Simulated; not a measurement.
Crystal: SrCo2As2.

```xyz
5
Lattice="-1.9908 1.9908 5.7244 1.9908 -1.9908 5.7244 1.9908 1.9908 -5.7244" Properties=species:S:1:pos:R:3 pbc="T T T"
Sr    0.0000    0.0000    0.0000
As    0.0000    0.0000    7.4262
As    0.0000    0.0000    4.0226
Co    1.9908    0.0000    2.8622
Co    0.0000    1.9908    2.8622
```

The cell is a database's computed one.

Alike in all runs: program unnamed; functional PBE; potentials or basis built-in PAW; cutoff 420 eV (not typed: the program's choice for these potentials); k mesh 8 × 8 × 8; occupations fermi-dirac, width 0.05 eV.

Starts and where they ended:

```csv
start,free energy over the lowest (meV/atom),net moment (μB),site or absolute moments (μB),gap
"collinear spin, ferromagnetic start of up to 1.5 μB; fixed moment 3",79.8,3.00,Sr +0.08; As +0.06; Co +1.20,-
"collinear spin, ferromagnetic start of up to 3 μB; fixed moment 6",545.0,6.00,Sr +0.18; As +0.25; Co +2.06,-
"collinear spin, ferromagnetic start of up to 0.5 μB; fixed moment 1",0.0,1.00,Sr +0.00; As -0.00; Co +0.51,-
"collinear spin, ferromagnetic start of up to 4 μB; fixed moment 8",1319.8,8.00,Sr +0.40; As +0.38; Co +2.41,-
"collinear spin, ferromagnetic start of up to 2.5 μB; fixed moment 5",323.0,5.00,Sr +0.14; As +0.17; Co +1.81,-
"collinear spin, ferromagnetic start of up to 1 μB; fixed moment 2",17.0,2.00,Sr +0.05; As +0.02; Co +0.85,-
"collinear spin, program default start; fixed moment 0",14.4,0.00,-,-
"collinear spin, ferromagnetic start of up to 2 μB; fixed moment 4",177.5,4.00,Sr +0.11; As +0.10; Co +1.53,-
```

All polarised runs hold their moment fixed, so the table maps the energy against it. A still lower state may exist.

Caveats: the total moment is fixed, so each spin has its own Fermi level; forces of over 1 eV/Å show positions far from the minimum, so gaps and moduli don't describe the material at rest (some runs).

Cost: 8 timed runs behind this (PBE single point; inputs of 5 atoms) needed 18 to 35 s of wall time each (median 28 s), on 2 threads of Arm Neoverse V2. Launch command: `dft run input.yaml --threads 2 --pin off --max-ram 5632MiB --backend cpu --events-out ev --progress --plain --runs-dir out`. The hosts were shared, so the times are rough. The program was a development build.
